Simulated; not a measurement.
Write the native input for the program that does the following.

```yaml
Task: single point
Functional: PBE
Potentials_or_basis: built-in PAW
Cutoff: "420 eV (not typed: the program's choice for these potentials)"
k_mesh: 8 × 8 × 8
Occupations: gaussian, width 0.018 eV
Spin: no spin polarisation
```

ScAs:

```
As Sc
1.0
     0.00000    2.73200    2.73200
     2.73200    0.00000    2.73200
     2.73200    2.73200    0.00000
As Sc
1 1
Direct
  0.50000 0.50000 0.50000
  0.00000 0.00000 0.00000
```

The input as run:

input.yaml

```yaml
crystal:
  lattice:
    - [0.0, 2.732, 2.732]
    - [2.732, 0.0, 2.732]
    - [2.732, 2.732, 0.0]
  atoms:
    - { symbol: As, position: [0.5, 0.5, 0.5] }
    - { symbol: Sc, position: [0.0, 0.0, 0.0] }
hamiltonian:
  xc: pbe
  pseudopotentials: { kind: paw }
kpoints:
  mp_grid: { grid: [8, 8, 8] }
scf:
  occupations: { method: gaussian, width: 0.018 }
output:
  forces: true
  stress: true
  eigenvalues: true
  write_density: true
  write_potential: true
  elf: true
  volumetric_format: npy
```

Potentials or basis: built-in PAW.

Launch:

```bash
$ dft run input.yaml --threads 2 --pin off --max-ram 5632MiB --backend cpu --events-out ev --progress --plain --runs-dir out
```

It gave:

* Pressure: 1.0 GPa
* Band gap on the k mesh: none (metal or under the smearing width)

It took 0.95 s on 2 threads of Arm Neoverse V1, with other jobs on the host, peak memory 0.32 GiB.
